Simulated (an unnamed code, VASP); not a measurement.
# Cross-check of Ga4Ni3 between VASP and the unnamed code, part 2 of 3

Aim: how closely do two programs agree when they are given the same cell, functional and k mesh?

VASP 6.6.1 and the unnamed code.

So far: The structure; VASP: single point, LDA.

The database entry behind the starting cell differs from later determinations by our own check (about 0.2 % long), so it need not match the best structure at ambient conditions.

## Step 3: unnamed code: single point, LDA

Level of this step: the unnamed code beside VASP: Kohn-Sham DFT, plane waves, LDA (unnamed code).

The unnamed code runs on its default PAW (the set named soft_2) files.

The same cell, functional (in two slightly different forms), mesh and smearing now go to the unnamed code, which takes its cutoff from its data sets.

Contents of input.yaml:

```yaml
crystal:
  lattice:
    - [2.886, 0.0, 0.0]
    - [0.0, 2.886, 0.0]
    - [0.0, 0.0, 23.658]
  atoms:
    - { symbol: Ga, position: [0.0, 0.0, 0.3170175] }
    - { symbol: Ga, position: [0.0, 0.0, 0.43900583] }
    - { symbol: Ga, position: [0.0, 0.0, 0.56099417] }
    - { symbol: Ga, position: [0.0, 0.0, 0.6829825] }
    - { symbol: Ni, position: [0.5, 0.5, 0.37801167], spin: 1.0 }
    - { symbol: Ni, position: [0.5, 0.5, 0.5], spin: 1.0 }
    - { symbol: Ni, position: [0.5, 0.5, 0.62198833], spin: 1.0 }
hamiltonian:
  xc: lda
  pseudopotentials: { kind: paw }
magnetization:
  spin_polarized: true
kpoints:
  mp_grid: { grid: [9, 9, 1] }
scf:
  occupations: { method: gaussian, width: 0.05 }
  n_extra_bands: 8
efield:
  axis: 3
  dipole_correction: true
  ramp_width: 0.04
output:
  forces: true
  eigenvalues: true
```

Command:

```console
$ dft run input.yaml --threads 4 --pin off --max-ram 9216MiB --backend cpu --events-out ev --progress --plain --runs-dir out
```

Numbers of over 12 decimals in the logs are rounded to 6 here.

What it wrote:

```text
Warning: the band count 61 (scf.n_extra_bands) hosts the net moment |M| = 3.0000 μB (N_el = 106) but caps the reachable moment at 2·n_bands − N_el = 16.0000 μB, below the 66 bands that the automatic rule leaves for it — a moment growing past the seed, or the majority channel's smearing tail, pins there with fewer empty majority states than that count leaves; raise or omit scf.n_extra_bands unless the cap is intended
scf.n_extra_bands = 8 over 53 filled bands (N_el = 106.0): the run solves 61 bands
Engine: dft, aarch64-unknown-linux-gnu
Pseudopotentials: kind: paw
Pseudopotential: Ga, paw, valence charge 13, recommended cutoff 420 eV (normal), Ga.paw
Pseudopotential: Ni, paw, valence charge 18, recommended cutoff 420 eV (normal), Ni.paw
Functional definition: SPW92
  exchange = slater_x
  correlation = pw_c
Crystal: 7 atoms, lattice volume = 197.047 Å³
Basis set: ecut = 420 eV, 3827 PW (Γ)
Bands: 61, of which v1, the nominal top of the filled ones, is band 53 counted from 1 (52 counted from 0)
Symmetry: 8 space group operations
k-points: 15 of 81
Non-local potential: Ga, projectors of the file, l = 0: 2, l = 1: 2, l = 2: 3, l = 3: 1
Non-local potential: Ni, projectors of the file, l = 0: 3, l = 1: 2, l = 2: 3, l = 3: 1
PAW form: soft (Blöchl's): semilocal exchange-correlation on the pseudo side does not see the compensation charge
PAW frozen core: Ga, regenerated for the run's functional, and the local potential with it (the file was generated under x = pbe(κ = 0.804, μ = 0.219515), c = pbe(β = 0.066725))
PAW frozen core: Ni, regenerated for the run's functional, and the local potential with it (the file was generated under x = pbe(κ = 0.804, μ = 0.219515), c = pbe(β = 0.066725))
PAW one-centre angular grid: Ga, 590 points (default); XC on 64 Gauss nodes
PAW one-centre angular grid: Ni, 590 points (default); XC on 64 Gauss nodes
Initial density: superposition of atomic densities (neutral atoms: chi_scale 0, normalization atom)
Starting moments: Σ|m| = 3 μB on 3 of 7 sites
Initial wavefunctions: pseudopotential atomic-orbital guess
Functional: x = slater, c = lda
SCF iter   1: F=—  HF=-32142.942055 eV  |F-HF|=—  |Δ(HF+E_count)|=         —  Δρ=6.04e-2 (↑4.45e-2 ↓6.04e-2)  dr2=1.40e1  dr2_m=4.62e0  M=0.277 μB ∫|m|=0.425 μB  β_m=0.33  ethr=3.10e-3  p=0.000 e·Å  D=1.74e-13 V/Å  ΔV_dip=-0.00 eV  dr2_dipole=1.23e-6  V_vac-E_F(+/−)=6.88/6.88 eV  ⟨swp⟩=9.9  Hψ=9277  notcnv=0  defer=2
Mixer restart at iter 1: flushing history
efield: sawtooth ramp at fractional position 0.9800 (placed from the atoms, in the widest stretch of the axis that holds none; the zero of the levels goes with the place), width 0.0400; the density the first Hamiltonian is built on has a dipole p = 0.000 e·Å; the dipole correction subtracts the counter field D = 1.74e-13 V/Å, which shifts the + side's vacuum level by -0.00 eV against the − side's; the planar-averaged density in the ramp window peaks in size at 3.6e-6 e/Å³
preconditioner: auto → LDOS  [metal: Δε(μ)=0.010 eV  Ē_g=11.421 eV  σ=0.050 eV  W_gap=0.12  n_scr=54 (ndim 8)  ℏωp=24.0 eV  f_vac=0.501  D(μ)=3.94/eV (n_scr^D=14)]
spin=Collinear: LDOS preconditioning applied to the charge; magnetization (m = ρ↑ − ρ↓) channel mixes plain (no charge-response kernel on spin).
SCF iter   2: F=—  HF=-32144.823813 eV  |F-HF|=—  |Δ(HF+E_count)|=    1.88e0  Δρ=4.40e-2 (↑2.66e-2 ↓4.40e-2)  dr2=6.21e0  dr2_m=2.13e0  M=0.330 μB ∫|m|=0.424 μB  β_m=0.58  ethr=3.10e-3  p=-0.000 e·Å  D=-1.54e-4 V/Å  ΔV_dip=0.00 eV  dr2_dipole=1.83e-5  V_vac-E_F(+/−)=6.15/6.15 eV  ⟨swp⟩=2.7  Hψ=3337  notcnv=0  defer=73
density mixer auto → msr1: a metal under ldos (density of states about μ 1.33 of a free-electron gas's, 54 screened modes)
SCF iter   3: F=—  HF=-32149.028895 eV  |F-HF|=—  |Δ(HF+E_count)|=    4.21e0  Δρ=1.43e-2 (↑1.43e-2 ↓4.48e-3)  dr2=3.81e-1  dr2_m=9.47e-2  M=0.105 μB ∫|m|=0.164 μB  β_m=0.52  ethr=3.10e-3  p=-0.000 e·Å  D=-2.50e-4 V/Å  ΔV_dip=0.01 eV  dr2_dipole=6.97e-5  V_vac-E_F(+/−)=4.74/4.73 eV  ⟨swp⟩=4.8  Hψ=3206  notcnv=0  defer=71
SCF iter   4: F=—  HF=-32149.034555 eV  |F-HF|=—  |Δ(HF+E_count)|=   5.66e-3  Δρ=4.93e-3 (↑4.63e-3 ↓4.93e-3)  dr2=9.67e-2  dr2_m=3.56e-2  M=0.059 μB ∫|m|=0.104 μB  β_m=0.76  ethr=3.60e-4  p=-0.000 e·Å  D=-1.34e-4 V/Å  ΔV_dip=0.00 eV  dr2_dipole=1.97e-6  V_vac-E_F(+/−)=4.70/4.69 eV  ⟨swp⟩=3.0  Hψ=3700  notcnv=0  defer=68
SCF iter   5: F=—  HF=-32149.132721 eV  |F-HF|=—  |Δ(HF+E_count)|=   9.82e-2  Δρ=4.71e-3 (↑4.29e-3 ↓4.71e-3)  dr2=1.06e-1  dr2_m=4.41e-4  M=0.001 μB ∫|m|=0.007 μB  β_m=0.63  ethr=9.12e-5  p=0.000 e·Å  D=2.89e-5 V/Å  ΔV_dip=-0.00 eV  dr2_dipole=2.45e-7  V_vac-E_F(+/−)=4.74/4.74 eV  ⟨swp⟩=2.8  Hψ=3632  notcnv=0  defer=68
SCF iter   6: F=—  HF=-32149.106864 eV  |F-HF|=—  |Δ(HF+E_count)|=   2.59e-2  Δρ=9.44e-4 (↑8.64e-4 ↓9.44e-4)  dr2=4.00e-3  dr2_m=4.19e-4  M=0.003 μB ∫|m|=0.009 μB  β_m=0.57  ethr=9.12e-5  p=0.000 e·Å  D=3.85e-5 V/Å  ΔV_dip=-0.00 eV  dr2_dipole=9.29e-6  V_vac-E_F(+/−)=4.69/4.69 eV  ⟨swp⟩=2.6  Hψ=3501  notcnv=0  defer=66
SCF iter   7: F=—  HF=-32149.106799 eV  |F-HF|=—  |Δ(HF+E_count)|=   6.53e-5  Δρ=4.09e-4 (↑4.09e-4 ↓3.36e-4)  dr2=7.99e-4  dr2_m=3.89e-5  M=0.008 μB ∫|m|=0.012 μB  β_m=0.54  ethr=3.78e-6  p=0.000 e·Å  D=6.12e-6 V/Å  ΔV_dip=-0.00 eV  dr2_dipole=1.75e-6  V_vac-E_F(+/−)=4.68/4.68 eV  ⟨swp⟩=2.6  Hψ=3657  notcnv=0  defer=67
SCF iter   8: F=—  HF=-32149.106787 eV  |F-HF|=—  |Δ(HF+E_count)|=   1.19e-5  Δρ=1.79e-4 (↑1.79e-4 ↓1.27e-4)  dr2=1.50e-4  dr2_m=1.69e-5  M=0.006 μB ∫|m|=0.009 μB  β_m=0.57  ethr=7.54e-7  p=0.000 e·Å  D=3.61e-6 V/Å  ΔV_dip=-0.00 eV  dr2_dipole=6.41e-7  V_vac-E_F(+/−)=4.67/4.67 eV  ⟨swp⟩=2.3  Hψ=2728  notcnv=0  defer=67
SCF iter   9: F=—  HF=-32149.106806 eV  |F-HF|=—  |Δ(HF+E_count)|=   1.86e-5  Δρ=6.05e-5 (↑5.40e-5 ↓6.05e-5)  dr2=1.35e-5  dr2_m=4.37e-6  M=0.003 μB ∫|m|=0.004 μB  β_m=0.75  ethr=1.41e-7  p=0.000 e·Å  D=6.34e-7 V/Å  ΔV_dip=-0.00 eV  dr2_dipole=7.65e-8  V_vac-E_F(+/−)=4.66/4.66 eV  ⟨swp⟩=1.9  Hψ=2591  notcnv=0  defer=67
SCF iter  10: F=—  HF=-32149.106808 eV  |F-HF|=—  |Δ(HF+E_count)|=   2.28e-6  Δρ=2.61e-5 (↑1.50e-5 ↓2.61e-5)  dr2=2.77e-6  dr2_m=1.59e-7  M=0.001 μB ∫|m|=0.001 μB  β_m=0.77  ethr=1.27e-8  p=0.000 e·Å  D=3.55e-7 V/Å  ΔV_dip=-0.00 eV  dr2_dipole=1.71e-8  V_vac-E_F(+/−)=4.65/4.65 eV  ⟨swp⟩=2.0  Hψ=3175  notcnv=0  defer=67
SCF iter  11: F=—  HF=-32149.106810 eV  |F-HF|=—  |Δ(HF+E_count)|=   2.13e-6  Δρ=1.21e-5 (↑9.74e-6 ↓1.21e-5)  dr2=8.71e-7  dr2_m=2.80e-8  M=0.000 μB ∫|m|=0.001 μB  β_m=0.61  ethr=2.61e-9  p=-0.000 e·Å  D=-8.98e-7 V/Å  ΔV_dip=0.00 eV  dr2_dipole=1.01e-8  V_vac-E_F(+/−)=4.65/4.65 eV  ⟨swp⟩=2.8  Hψ=3506  notcnv=0  defer=67
SCF iter  12: F=—  HF=-32149.106810 eV  |F-HF|=—  |Δ(HF+E_count)|=   2.64e-7  Δρ=5.11e-6 (↑3.37e-6 ↓5.11e-6)  dr2=6.13e-8  dr2_m=1.51e-8  M=0.000 μB ∫|m|=0.000 μB  β_m=0.62  ethr=8.22e-10  p=-0.000 e·Å  D=-9.32e-8 V/Å  ΔV_dip=0.00 eV  dr2_dipole=4.62e-11  V_vac-E_F(+/−)=4.65/4.65 eV  ⟨swp⟩=2.6  Hψ=3162  notcnv=0  defer=67
SCF iter  13: F=—  HF=-32149.106810 eV  |F-HF|=—  |Δ(HF+E_count)|=   1.17e-7  Δρ=2.37e-6 (↑2.37e-6 ↓2.34e-6)  dr2=1.45e-8  dr2_m=4.98e-9  M=0.000 μB ∫|m|=0.000 μB  β_m=0.58  ethr=5.78e-11  p=-0.000 e·Å  D=-2.75e-7 V/Å  ΔV_dip=0.00 eV  dr2_dipole=5.10e-10  V_vac-E_F(+/−)=4.65/4.65 eV  ⟨swp⟩=2.8  Hψ=3351  notcnv=0  defer=67
SCF iter  14: F=—  HF=-32149.106810 eV  |F-HF|=—  |Δ(HF+E_count)|=   1.01e-8  Δρ=1.33e-6 (↑1.10e-6 ↓1.33e-6)  dr2=4.72e-9  dr2_m=1.47e-9  M=0.000 μB ∫|m|=0.000 μB  β_m=0.69  ethr=1.36e-11  p=0.000 e·Å  D=2.41e-8 V/Å  ΔV_dip=-0.00 eV  dr2_dipole=9.89e-12  V_vac-E_F(+/−)=4.65/4.65 eV  ⟨swp⟩=2.9  Hψ=3853  notcnv=0  defer=67
SCF iter  15: F=—  HF=-32149.106810 eV  |F-HF|=—  |Δ(HF+E_count)|=   1.42e-9  Δρ=9.50e-7 (↑9.50e-7 ↓5.74e-7)  dr2=2.60e-9  dr2_m=3.72e-10  M=0.000 μB ∫|m|=0.000 μB  β_m=0.73  ethr=4.45e-12  p=-0.000 e·Å  D=-3.46e-8 V/Å  ΔV_dip=0.00 eV  dr2_dipole=8.68e-11  V_vac-E_F(+/−)=4.65/4.65 eV  ⟨swp⟩=2.3  Hψ=3142  notcnv=0  defer=67
SCF iter  16: F=-32149.106810 eV  HF=-32149.106810 eV  |F-HF|=1.51e-9  |Δ(HF+E_count)|=  1.06e-10  Δρ=4.94e-7 (↑4.94e-7 ↓4.45e-7)  dr2=1.56e-9  dr2_m=4.49e-11  M=0.000 μB ∫|m|=0.000 μB  ethr=2.45e-12  p=0.000 e·Å  D=6.48e-8 V/Å  ΔV_dip=-0.00 eV  dr2_dipole=2.71e-10  V_vac-E_F(+/−)=4.65/4.65 eV  ⟨swp⟩=11.3  Hψ=8384  notcnv=0
SCF 1 converged in 16 iterations: F = -32149.106810 eV  dr2 = 1.56e-9
  greatest PAW one-centre occupation: 1.002 electrons in one spin orbital (limit 2), on the Ni atom at site 5 (counted from 0), in its partial waves of l = 1
WARN: the starting moments were not kept: the SCF closed with an absolute magnetisation of 2.5e-5 μB, where they sum to 3 μB in size (3 sites). That is at most 0.1 of that sum. Measured as dr2_m measures the in/out step, that magnetisation stands 1.4e-10 eV from none, at or under the dr2_threshold of 1.0e-7 eV: it is no larger than a step whose dr2_m would equal this threshold. The system may hold no moment; this SCF [...]
SCF converged after 16 iterations
Magnetization: 0.0000 μB (53.0000 up, 53.0000 down)
Absolute magnetization: 0.0000 μB (∫|ρ↑−ρ↓|, with the PAW one-centre terms)
Spin contamination: 0.0000 ħ² per cell (⟨S²⟩ above its minimum at these occupations)
Per-site moments (μB) at R_I (Å): [(1.933777343519037e-6, 1.030982), (1.6701772748163605e-7, 1.030982), (2.6705713183195526e-7, 1.030982), (2.525175187307021e-6, 1.030982), (3.7627200479808442e-6, 1.030982), (-1.4322105679662665e-6, 1.030982), (5.165639633494426e-6, 1.030982)]
Free energy (F): -32149.106810 eV
Harris-Foulkes:  -32149.106810 eV  (|F-HF|=1.51e-9)
Internal energy: -32149.101490 eV  (E = F + TS)
E sigma→0 (E₀):  -32149.104150 eV
Entropy (-TS):   -0.005320 eV (-0.760 meV/atom)
Fermi energy:    4.361158 eV
Dipole field:    D = -0.000022 V/Å  (p = -0.000024 e·Å, saw-weighted, corrected)
Work function:   Φ+ = 4.6508 eV   Φ− = 4.6503 eV
Levels:          The Fermi level and band energies are counted from a zero that moves with the ramp; work functions are not
--- Per-component energies (eV) ---
  E_band       = -2023.243791
  E_kinetic    = 1326.358748
  E_local      = -181897.359721  (includes V_loc(G=0)·N_el)
  E_nonlocal   = 3636.397951
  E_hartree    = 89367.666289
  E_xc         = -530.783892
  E_vxc        = -565.196690  (∫ρ·V_xc dr)
  E_paw        = -12354.720047  (= ΣΔE_a)
  E_vpaw       = -3258.782859  (= ΣTr[D̂ρ^β])
  E_aug_tail   = 0.000806  (compensation charges beyond the density's cutoff)
  E_efield     = 0.000000  (sawtooth field / dipole correction)
  E_vefield    = 0.000000  (∫n·V_field dr)
  E_ewald      = 68295.122094
  E_core_change = 8.216281  (= ΣΔE_core)
  E_smearing   = -0.005320  (= −TS)
  E_closure    = -0.000000  (closes the sum)
  Σ components = -32149.106810   (vs F -32149.106810, Δ=0.00e0)
--- Forces (eV/Å), atoms counted from 1 ---
  atom   1  Ga    -0.00000000     0.00000000     0.19742633
  atom   2  Ga    -0.00000000     0.00000000    -0.03522723
  atom   3  Ga     0.00000000     0.00000000     0.03523374
  atom   4  Ga     0.00000000     0.00000000    -0.19742366
  atom   5  Ni    -0.00000000     0.00000000     0.17456262
  atom   6  Ni     0.00000000     0.00000000     0.00000068
  atom   7  Ni     0.00000000     0.00000000    -0.17457215
  max |Σ_I F_I| component: 3.36e-7 eV/Å
--- Band table (eV; the first three rows and the last of 30) ---
  k-point 0 ↑: bands = [... 49 lower, 2.9632, 3.0007, 3.6747, 3.8387, 5.1241, 7.1487, 8.6698, 9.2115, ... 4 higher]
  k-point 1 ↑: bands = [... 49 lower, 2.9206, 2.9371, 3.6973, 3.9715, 5.3812, 7.4347, 8.0182, 8.8855, ... 4 higher]
  k-point 2 ↑: bands = [... 49 lower, 2.8105, 2.9130, 3.7516, 4.3216, 5.5608, 5.9214, 6.2844, 7.7921, ... 4 higher]
  k-point 14 ↓: bands = [... 49 lower, 3.5564, 4.0349, 4.2445, 4.5425, 5.5169, 5.6161, 5.7283, 5.9634, ... 4 higher]
```

Wall time 20 s (4 threads of Arm Neoverse V1, shared host); peak memory 0.7 GiB; 76 s of CPU time.

The column dr2 measures how far the density is from self-consistency, as an energy; F and HF (Harris–Foulkes) agree once it is small.

## Step 4: Side by side

Known differences besides the potentials themselves: the two LDA forms differ slightly; the data sets hold 106 valence electrons in the unnamed code (default PAW (the set named soft_2) files) and 100 in VASP; the cutoff is 420 eV in the unnamed code and 450 eV in VASP (PREC = Normal); the unnamed code makes its cores anew for this functional, VASP keeps those of its PBE data sets; VASP's log shows a relativistic correction to its local exchange, the unnamed code's none. Total energies have different zeros and are not compared.

The two programs side by side:

```tsv
quantity	unnamed code	VASP	difference
work function, lower of the two faces (eV)	4.65	4.66	-0.01
work function, higher of the two faces (eV)	4.65	4.66	-0.01
```

Forces (eV/Å; atoms numbered as in POSCAR):

```tsv
atom	unnamed code x, y, z	VASP x, y, z
Ga1	0.000, 0.000, 0.197	0.000, 0.000, 0.173
Ga2	0.000, 0.000, -0.035	0.000, 0.000, -0.037
Ga3	0.000, 0.000, 0.035	0.000, 0.000, 0.037
Ga4	0.000, 0.000, -0.197	0.000, 0.000, -0.173
Ni5	0.000, 0.000, 0.175	0.000, 0.000, 0.135
Ni6	0.000, 0.000, 0.000	0.000, 0.000, 0.000
Ni7	0.000, 0.000, -0.175	0.000, 0.000, -0.135
```

The forces differ by 14 meV/Å r.m.s., which is 21.1 % of the r.m.s. force of 0.07 eV/Å (both taken over all components). VASP's log warns that it found no field-free region in the vacuum, so its work functions are uncertain.

## Step 5: Further runs

Further runs change the set-up of one program: the unnamed code's method, potentials or start, or VASP's data sets, cutoff or form of LDA. The table gives the unnamed code less VASP for each quantity, since a change that brings one quantity closer may part another.

```tsv
run	r.m.s. force difference (meV/Å)	work function, lower of the two faces (eV)	work function, higher of the two faces (eV)
as above	14	-0.0073	-0.0068
cores kept as stored	14	-0.0049	-0.0048
norm-conserving potentials (cutoff 1333 eV)	15	-0.014	-0.014
```

Wall times of the further runs, in the table's order: the unnamed code 25 s and the unnamed code 99 s, on 4 threads of Arm Neoverse V1, shared host.

## Step 6: unnamed code: single point, PBE

With cell and atoms fixed, the geometry can't cause a difference; cores, projectors, grids and the points listed under the comparison can.

Edit input.yaml of step 3 so:

```diff
@@ -14,3 +14,3 @@
 hamiltonian:
-  xc: lda
+  xc: pbe
   pseudopotentials: { kind: paw }
@@ -30 +30,5 @@
   eigenvalues: true
+  write_density: true
+  write_potential: true
+  elf: true
+  volumetric_format: npy
```

What it wrote:

```text
[...]
Crystal: 7 atoms, lattice volume = 197.047 Å³
Basis set: ecut = 420 eV, 3827 PW (Γ), exchange–correlation on 40×40×320 points (8 copies of the dense FFT grid, shifted against one another)
[...]
k-point 1 ↑: bands = [... 49 lower, 3.2819, 3.2989, 4.0403, 4.3107, 5.7200, 7.7567, 8.3880, 8.9463, ... 4 higher]
  k-point 2 ↑: bands = [... 49 lower, 3.1708, 3.2768, 4.0944, 4.6575, 5.9170, 6.2571, 6.6362, 8.1516, ... 4 higher]
  k-point 14 ↓: bands = [... 49 lower, 3.9051, 4.3650, 4.6199, 4.9961, 5.8993, 5.9299, 6.1501, 6.3627, ... 4 higher]
[key lines of the parts left out:]
SCF converged after 17 iterations
Magnetization: -0.0001 μB (53.0000 up, 53.0000 down)
Free energy (F): -32652.224672 eV
Fermi energy:    4.706442 eV
Dipole field:    D = 0.000006 V/Å  (p = 0.000007 e·Å, saw-weighted, corrected)
Work function:   Φ+ = 4.3647 eV   Φ− = 4.3649 eV
```

The job ended after 26 s (4 threads; peak memory 0.75 GiB).

## Step 7: VASP: single point, PBE

The same cell, functional, mesh and smearing now go to VASP, with its own data sets and cutoff.

Contents of INCAR:

```
SYSTEM = Ga4Ni3
PREC = Normal
ENCUT = 450
EDIFF = 1E-06
NELM = 120
ISMEAR = 0
SIGMA = 0.05
LREAL = .FALSE.
ALGO = Normal
GGA = PE
NBANDS = 65
ISPIN = 2
MAGMOM = 0 0 0 0 1 1 1
LMAXMIX = 4
LORBIT = 11
LWAVE = .FALSE.
LCHARG = .FALSE.
KPAR = 4
IDIPOL = 3
LDIPOL = .TRUE.
DIPOL = 0.5 0.5 0.5
LVHAR = .TRUE.
LVACPOTAV = .TRUE.
```

Contents of POSCAR:

```
Ga4Ni3
1.0
    2.8860000000      0.0000000000      0.0000000000
    0.0000000000      2.8860000000      0.0000000000
    0.0000000000      0.0000000000     23.6580000000
Ga Ni
4 3
Direct
    0.0000000000      0.0000000000      0.3170175000
    0.0000000000      0.0000000000      0.4390058300
    0.0000000000      0.0000000000      0.5609941700
    0.0000000000      0.0000000000      0.6829825000
    0.5000000000      0.5000000000      0.3780116700
    0.5000000000      0.5000000000      0.5000000000
    0.5000000000      0.5000000000      0.6219883300
```

Contents of KPOINTS:

```
Automatic mesh
0
Gamma
9 9 1
0 0 0
```

PAW data sets: Ga_d and Ni_pv (PBE family, release 64).

Command:

```console
$ mpirun -np 4 vasp_std
```

What it wrote:

```text
[banner, memory and clock lines left out]
running    4 mpi-ranks, on    1 nodes
[...]
LDA part: xc-table for (Slater+PW92), standard interpolation
 POSCAR, INCAR and KPOINTS ok, starting setup
[...]
entering main loop
       N       E                     dE             d eps       ncg     rms          rms(c)
DAV:   1     0.117514043749E+04    0.11751E+04   -0.52049E+04  4981   0.223E+03
DAV:   2     0.134330929439E+03   -0.10408E+04   -0.99970E+03  3908   0.743E+02
DAV:   3    -0.225126256953E+02   -0.15684E+03   -0.15228E+03  4469   0.233E+02
DAV:   4    -0.312859428553E+02   -0.87733E+01   -0.87097E+01  4718   0.570E+01
[...]
DAV:  31    -0.290909808867E+02   -0.20641E-05   -0.21482E-07  2557   0.335E-03    0.597E-04
DAV:  32    -0.290909827023E+02   -0.18156E-05   -0.24971E-07  2525   0.287E-03    0.390E-04
DAV:  33    -0.290909830831E+02   -0.38083E-06   -0.87993E-08  2551   0.214E-03
 [... a notice as in an earlier step ...]

   1 F= -.29090983E+02 E0= -.29088358E+02  d E =-.524949E-02  mag=    -0.0000
```

Hardware: 4 MPI ranks of Intel Xeon 6975P-C (Granite Rapids), shared host.

From OUTCAR (step 7):

```text
  Total        1.2057847      1.2057847      3.2321863      0.0000000      0.0000000     -0.0000000
  in kB        9.8041434      9.8041434     26.2806608      0.0000000      0.0000000     -0.0000000
  external PRESSURE =      15.2963159 kB  Pullay stress =       0.0000000 kB

 POSITION                                       TOTAL-FORCE (eV/Angst)
 -----------------------------------------------------------------------------------
      0.00000      0.00000      7.50000        -0.000000     -0.000000     -0.469065
      0.00000      0.00000     10.38600         0.000000      0.000000     -0.029825
      0.00000      0.00000     13.27200        -0.000000      0.000000      0.029825
      0.00000      0.00000     16.15800         0.000000      0.000000      0.469065
      1.44300      1.44300      8.94300        -0.000000      0.000000      0.060396
      1.44300      1.44300     11.82900        -0.000000      0.000000     -0.000000
      1.44300      1.44300     14.71500        -0.000000      0.000000     -0.060396
 -----------------------------------------------------------------------------------
    total drift:                                0.000000      0.000000      0.000000

  FREE ENERGIE OF THE ION-ELECTRON SYSTEM (eV)
  ---------------------------------------------------
  free  energy   TOTEN  =       -29.0909830831 eV

  energy  without entropy=      -29.0857335927  energy(sigma->0) =      -29.08835834

 magnetization (x)
# of ion       s       p       d       tot
------------------------------------------
    1       -0.000  -0.000   0.000  -0.000
    2       -0.000   0.000   0.000  -0.000
    3       -0.000   0.000   0.000  -0.000
    4       -0.000  -0.000   0.000  -0.000
    5       -0.000  -0.000  -0.000  -0.000
    6       -0.000   0.000   0.000  -0.000
    7       -0.000  -0.000  -0.000  -0.000
--------------------------------------------------
tot         -0.000  -0.000  -0.000  -0.000

[... 2 parts as in an earlier step ...]

[... 1 further part left out ...]
[key lines of the parts left out:]
E-fermi :   1.4055
```

LASPH is off, so gradient terms of the non-spherical density inside the spheres are left out; for open d or f shells this can shift gaps and moments.

## Step 8: Comparison

What differs besides the data sets and the points named for the pairs above, as far as they apply: VASP leaves aspherical gradient terms in its spheres out (LASPH is not set), the unnamed code keeps them. Total energies have different zeros and are not compared.

Both answers:

```tsv
quantity	unnamed code	VASP	difference
work function, lower of the two faces (eV)	4.36	4.37	-0.01
work function, higher of the two faces (eV)	4.36	4.37	-0.01
```

Forces (eV/Å; atoms numbered as in POSCAR):

```tsv
atom	unnamed code x, y, z	VASP x, y, z
Ga1	0.000, 0.000, -0.430	0.000, 0.000, -0.469
Ga2	0.000, 0.000, -0.028	0.000, 0.000, -0.030
Ga3	0.000, 0.000, 0.028	0.000, 0.000, 0.030
Ga4	0.000, 0.000, 0.430	0.000, 0.000, 0.469
Ni5	0.000, 0.000, 0.091	0.000, 0.000, 0.060
Ni6	0.000, 0.000, 0.000	0.000, 0.000, 0.000
Ni7	0.000, 0.000, -0.091	0.000, 0.000, -0.060
```

The forces differ by 15 meV/Å r.m.s., which is 10.5 % of the r.m.s. force of 0.15 eV/Å (both taken over all components). VASP's log warns that it found no field-free region in the vacuum, so its work functions are uncertain.

(Part 2 of 3 ends here.)

[Lines on the potential files, build, host, timing and source positions are cut from VASP's logs without a mark.]

[Logs are printed without paths, hosts, clocks, repeated set-up lines and the standing remarks that a program may print on its own settings, such as how far it seeks lower states.]

[Hosts, paths, dates, database ids (printed as entryN), source tags and the programs' standing remarks are cut or masked in the printed files.]
